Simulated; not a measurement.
**NaAuC2: energies, forces and stress near the listed structure**

Aim: see how energy, forces, stress and gap of NaAuC2 answer to further strains and shifts, swapped elements, distortions that keep the symmetry. Nothing is relaxed unless a step says so.

Computed with an electronic-structure code (DFT PBE, scalar-relativistic, plane waves, PAW, unless a step's input says otherwise).

### 1 The structure to begin with

The structure is tetragonal, space group P4/mmm (No. 123). Conventional cell: a = 3.811 Å, b = 3.811 Å, c = 5.246 Å, α = 90.00°, β = 90.00°, γ = 90.00°. Around Na (site symmetry 4/mmm) lie 8 C at 2.77 Å. C (site symmetry 4mm) has 1 C at 1.25 Å as nearest neighbours. Au (site symmetry 4/mmm) has 2 C at 2.00 Å as nearest neighbours.

Structure file:

```xyz
4
Lattice="3.8107 0.0000 0.0000 0.0000 3.8107 0.0000 0.0000 0.0000 5.2460" Properties=species:S:1:pos:R:3 pbc="T T T"
Na    1.9053    1.9053    2.6230
C     0.0000    0.0000    3.2470
C     0.0000    0.0000    1.9990
Au    0.0000    0.0000    0.0000
```

The structure comes from the Materials Project (structure only).

### 2 Substitution of an element, cell strained: Na → Rb, first probe

Against the listed cell: Rb takes all sites of Na, and lengths are scaled by 1.071 as a first guess of the size; strain xx, yy, zz, yz, xz, xy = -3.4, -3.4, -3.4, +0.0, +0.0, +0.0 %.

The input, input.yaml:

```yaml
crystal:
  lattice:
    - [3.9443761094, 0.0, 0.0]
    - [0.0, 3.9443761094, 0.0]
    - [0.0, 0.0, 5.4301234779]
  atoms:
    - { symbol: Rb, position: [0.5, 0.5, 0.5] }
    - { symbol: C, position: [0.0, 0.0, 0.618943] }
    - { symbol: C, position: [0.0, 0.0, 0.381057] }
    - { symbol: Au, position: [0.0, 0.0, 0.0] }
basis:
  ecutwfc: 420
kpoints:
  mp_grid: { grid: [4, 4, 4] }
hamiltonian:
  xc: pbe
scf:
  occupations: { method: gaussian, width: 0.1 }
output:
  forces: true
  stress: true
  eigenvalues: true
```

Command:

```bash
dft run input.yaml --threads 1 --pin off --max-ram 1331MiB --backend cpu --events-out ev --progress --plain --runs-dir out
```

Log (excerpt; [...] marks lines left out):

```text
Warning: RAYON_NUM_THREADS=1 ignored (pool sized by the plan → 1); use --threads N
[...]
Pseudopotentials: kind: paw
Pseudopotential: Rb, paw, valence charge 9, recommended cutoff 420 eV (normal), Rb.paw
Pseudopotential: C, paw, valence charge 4, recommended cutoff 420 eV (normal), C.paw
Pseudopotential: Au, paw, valence charge 19, recommended cutoff 420 eV (normal), Au.paw
Functional definition: PBE
[...]
Crystal: 4 atoms, lattice volume = 84.482 Å³
Basis set: ecut = 420 eV, 1651 PW (Γ), exchange–correlation on 54×54×80 points (8 copies of the dense FFT grid, shifted against one another)
Bands: 22, of which v1, the nominal top of the filled ones, is band 18 counted from 1 (17 counted from 0)
Symmetry: 16 space group operations
Space group: P4/mmm (ITA 123), of the structure as read, at distance tolerance 4.4e-5 Å
k-points: 18 of 64
[...]
SCF iter   1: F=—  HF=-16916.960114 eV  |F-HF|=—  |Δ(HF+E_count)|=         —  Δρ=3.23e-3  dr2=1.14e-2  ethr=1.77e-3  ⟨swp⟩=6.0  Hψ=1881  notcnv=0
[...]
SCF iter   7: F=-16916.960597 eV  HF=-16916.960597 eV  |F-HF|=3.27e-8  |Δ(HF+E_count)|=   2.14e-7  Δρ=3.22e-6  dr2=1.65e-8  ethr=2.78e-10  ⟨swp⟩=6.4  Hψ=1963  notcnv=0
[...]
SCF converged after 7 iterations
Free energy (F): -16916.960597 eV
[...]
E sigma→0 (E₀):  -16916.960597 eV
Fermi energy:    6.780100 eV
[...]
--- Forces (eV/Å), atoms counted from 1 ---
  atom   1  Rb     0.00000000     0.00000000     0.00000000
  atom   2  C     -0.00000000     0.00000000    -2.46894630
  atom   3  C      0.00000000     0.00000000     2.46894630
  atom   4  Au    -0.00000000     0.00000000     0.00000000
[...]
--- Stress (GPa, compression-positive) ---
       11.726429       0.000000       0.000000
        0.000000      11.726429       0.000000
        0.000000       0.000000     -18.871299
  P = ⅓ Tr σ = 1.5272 GPa (15.272 kbar)
--- Band table (eV; the first three rows and the last of 18) ---
  k-point 0: bands = ["-98.3116", "-50.0580", "-49.5730", "-49.5730", "-18.8320", "-6.8171", "-3.2681", "-2.9530", "-2.9530", "0.0028", "1.2361", "2.9950", "2.9950", "3.1782", "3.3286", "3.8304", "4.9392", "4.9392", "11.6177", "11.6776", "11.6776", "11.7679"]
[...]
```

It took 4.5 s on 1 thread of an x86-64 CPU, shared host; peak memory 0.36 GiB.

### 3 Substitution of an element, cell strained: Na → Rb

Edit input.yaml of step 2 so:

```diff
@@ -13,3 +13,3 @@
 kpoints:
-  mp_grid: { grid: [4, 4, 4] }
+  mp_grid: { grid: [8, 8, 6] }
 hamiltonian:
@@ -17,3 +17,3 @@
 scf:
-  occupations: { method: gaussian, width: 0.1 }
+  occupations: { method: gaussian, width: 0.02 }
 output:
```

Command:

```bash
dft run input.yaml --threads 1 --pin off --max-ram 1331MiB --backend cpu --events-out ev --progress --plain --runs-dir out
```

Log (excerpt; [...] marks lines left out):

```text
Warning: RAYON_NUM_THREADS=1 ignored (pool sized by the plan → 1); use --threads N
[...]
Pseudopotentials: kind: paw
Pseudopotential: Rb, paw, valence charge 9, recommended cutoff 420 eV (normal), Rb.paw
Pseudopotential: C, paw, valence charge 4, recommended cutoff 420 eV (normal), C.paw
Pseudopotential: Au, paw, valence charge 19, recommended cutoff 420 eV (normal), Au.paw
Functional definition: PBE
[...]
Crystal: 4 atoms, lattice volume = 84.482 Å³
Basis set: ecut = 420 eV, 1651 PW (Γ), exchange–correlation on 54×54×80 points (8 copies of the dense FFT grid, shifted against one another)
Bands: 22, of which v1, the nominal top of the filled ones, is band 18 counted from 1 (17 counted from 0)
Symmetry: 16 space group operations
Space group: P4/mmm (ITA 123), of the structure as read, at distance tolerance 4.4e-5 Å
k-points: 60 of 384
[...]
SCF iter   1: F=—  HF=-16916.968780 eV  |F-HF|=—  |Δ(HF+E_count)|=         —  Δρ=3.29e-3  dr2=1.19e-2  ethr=1.77e-3  ⟨swp⟩=6.5  Hψ=6524  notcnv=0
[...]
SCF iter   7: F=-16916.969751 eV  HF=-16916.969751 eV  |F-HF|=2.61e-8  |Δ(HF+E_count)|=   1.86e-7  Δρ=3.08e-6  dr2=1.51e-8  ethr=2.78e-10  ⟨swp⟩=6.2  Hψ=6448  notcnv=0
[...]
SCF converged after 7 iterations
Free energy (F): -16916.969751 eV
[...]
E sigma→0 (E₀):  -16916.969751 eV
Fermi energy:    6.773952 eV
[...]
--- Forces (eV/Å), atoms counted from 1 ---
  atom   1  Rb     0.00000000     0.00000000     0.00000000
  atom   2  C     -0.00000000     0.00000000    -2.44185299
  atom   3  C      0.00000000     0.00000000     2.44185299
  atom   4  Au    -0.00000000    -0.00000000     0.00000000
[...]
--- Stress (GPa, compression-positive) ---
       11.631770       0.000000       0.000000
        0.000000      11.631770       0.000000
        0.000000       0.000000     -18.959194
  P = ⅓ Tr σ = 1.4348 GPa (14.348 kbar)
--- Band table (eV; the first three rows and the last of 60) ---
[... band rows left out ...]
[...]
```

It took 12 s on 1 thread of an x86-64 CPU, shared host; peak memory 0.42 GiB.

### 4 Changing settings: xc_grid 4

Edit input.yaml of step 3 so:

```diff
@@ -12,2 +12,3 @@
   ecutwfc: 420
+  xc_grid: 4
 kpoints:
@@ -20,3 +21,3 @@
   forces: true
+  eigenvalues: true
   stress: true
-  eigenvalues: true
```

Command:

```bash
dft run input.yaml --threads 1 --pin off --max-ram 1331MiB --backend cpu --events-out ev --progress --plain --runs-dir out
```

Log (excerpt; [...] marks lines left out):

```text
Warning: RAYON_NUM_THREADS=1 ignored (pool sized by the plan → 1); use --threads N
[...]
Pseudopotentials: kind: paw
Pseudopotential: Rb, paw, valence charge 9, recommended cutoff 420 eV (normal), Rb.paw
Pseudopotential: C, paw, valence charge 4, recommended cutoff 420 eV (normal), C.paw
Pseudopotential: Au, paw, valence charge 19, recommended cutoff 420 eV (normal), Au.paw
Functional definition: PBE
[...]
Crystal: 4 atoms, lattice volume = 84.482 Å³
Basis set: ecut = 420 eV, 1651 PW (Γ), exchange–correlation on 108×108×160 points (64 copies of the dense FFT grid, shifted against one another)
Bands: 22, of which v1, the nominal top of the filled ones, is band 18 counted from 1 (17 counted from 0)
Symmetry: 16 space group operations
Space group: P4/mmm (ITA 123), of the structure as read, at distance tolerance 4.4e-5 Å
k-points: 60 of 384
[...]
SCF iter   1: F=—  HF=-16916.968816 eV  |F-HF|=—  |Δ(HF+E_count)|=         —  Δρ=3.29e-3  dr2=1.19e-2  ethr=1.77e-3  ⟨swp⟩=6.5  Hψ=6520  notcnv=0
[...]
SCF iter   7: F=-16916.969767 eV  HF=-16916.969767 eV  |F-HF|=2.63e-8  |Δ(HF+E_count)|=   1.86e-7  Δρ=3.09e-6  dr2=1.51e-8  ethr=2.78e-10  ⟨swp⟩=6.3  Hψ=6456  notcnv=0
[...]
SCF converged after 7 iterations
Free energy (F): -16916.969767 eV
[...]
E sigma→0 (E₀):  -16916.969767 eV
Fermi energy:    6.773954 eV
[...]
--- Forces (eV/Å), atoms counted from 1 ---
  atom   1  Rb     0.00000000     0.00000000     0.00000000
  atom   2  C     -0.00000000     0.00000000    -2.44185095
  atom   3  C      0.00000000     0.00000000     2.44185095
  atom   4  Au    -0.00000000    -0.00000000     0.00000000
[...]
--- Stress (GPa, compression-positive) ---
       11.631777       0.000000       0.000000
        0.000000      11.631777       0.000000
        0.000000       0.000000     -18.959163
  P = ⅓ Tr σ = 1.4348 GPa (14.348 kbar)
--- Band table (eV; the first three rows and the last of 60) ---
[... band rows left out ...]
[...]
```

Run time: 12 s. Hardware: 1 thread of an x86-64 CPU, shared host; peak memory 0.49 GiB.

| run | ending | energy change | pressure (GPa) | gap (eV) | force (eV/Å) | cycles | time |
| --- | --- | --- | --- | --- | --- | --- | --- |
| step 3 | converged | 0 | 1.4 | 1.63 | 2.44 | 7 | 12 s |
| variant | converged | 0.0 meV/atom | 1.4 | 1.63 | 2.44 | 7 | 12 s |

Changing the numerical grids hardly moves the energy: 0.0 meV/atom.

### 5 A change within the space group

The change: strain xx, yy, zz, yz, xz, xy = +2.8, +2.8, +8.8, +0.0, +0.0, +0.0 %; atoms moved by 0.06 Å root mean square, at most 0.08 Å.

The input, input.yaml:

```yaml
crystal:
  lattice:
    - [3.9189620425, 0.0, 0.0]
    - [0.0, 3.9189620425, 0.0]
    - [0.0, 0.0, 5.7098992105]
  atoms:
    - { symbol: Na, position: [0.5, 0.5, 0.5] }
    - { symbol: C, position: [0.0, 0.0, 0.6351176287] }
    - { symbol: C, position: [0.0, 0.0, 0.3648823713] }
    - { symbol: Au, position: [0.0, 0.0, 0.0] }
basis:
  ecutwfc: 420
kpoints:
  mp_grid: { grid: [8, 8, 6] }
hamiltonian:
  xc: pbe
scf:
  occupations: { method: gaussian, width: 0.02 }
output:
  forces: true
  stress: true
  eigenvalues: true
```

Command:

```bash
dft run input.yaml --threads 1 --pin off --max-ram 1331MiB --backend cpu --events-out ev --progress --plain --runs-dir out
```

Log (excerpt; [...] marks lines left out):

```text
Warning: RAYON_NUM_THREADS=1 ignored (pool sized by the plan → 1); use --threads N
[...]
Pseudopotentials: kind: paw
Pseudopotential: Na, paw, valence charge 9, recommended cutoff 420 eV (normal), Na.paw
Pseudopotential: C, paw, valence charge 4, recommended cutoff 420 eV (normal), C.paw
Pseudopotential: Au, paw, valence charge 19, recommended cutoff 420 eV (normal), Au.paw
Functional definition: PBE
[...]
Crystal: 4 atoms, lattice volume = 87.694 Å³
Basis set: ecut = 420 eV, 1723 PW (Γ), exchange–correlation on 54×54×80 points (8 copies of the dense FFT grid, shifted against one another)
Bands: 22, of which v1, the nominal top of the filled ones, is band 18 counted from 1 (17 counted from 0)
Symmetry: 16 space group operations
Space group: P4/mmm (ITA 123), of the structure as read, at distance tolerance 4.4e-5 Å
k-points: 60 of 384
[...]
SCF iter   1: F=—  HF=-15134.433284 eV  |F-HF|=—  |Δ(HF+E_count)|=         —  Δρ=4.01e-3  dr2=2.29e-2  ethr=1.77e-3  ⟨swp⟩=6.0  Hψ=5393  notcnv=0
[...]
SCF iter   7: F=-15134.431004 eV  HF=-15134.431004 eV  |F-HF|=1.73e-7  |Δ(HF+E_count)|=   1.83e-6  Δρ=6.73e-6  dr2=5.05e-8  ethr=2.78e-10  ⟨swp⟩=4.0  Hψ=5798  notcnv=0
[...]
SCF converged after 7 iterations
Free energy (F): -15134.431004 eV
[...]
E sigma→0 (E₀):  -15134.431004 eV
Fermi energy:    4.147941 eV
[...]
--- Forces (eV/Å), atoms counted from 1 ---
  atom   1  Na     0.00000000     0.00000000     0.00000000
  atom   2  C      0.00000000     0.00000000    -8.82648860
  atom   3  C      0.00000000     0.00000000     8.82648860
  atom   4  Au    -0.00000000     0.00000000     0.00000000
[...]
--- Stress (GPa, compression-positive) ---
       -0.770521       0.000000       0.000000
        0.000000      -0.770521       0.000000
        0.000000       0.000000     -42.547480
  P = ⅓ Tr σ = -14.6962 GPa (-146.962 kbar)
--- Band table (eV; the first three rows and the last of 60) ---
[... band rows left out ...]
[...]
```

Run time: 11 s. Hardware: 1 thread of an x86-64 CPU, shared host; peak memory 0.42 GiB.

(Continued in part 2 of 2.)
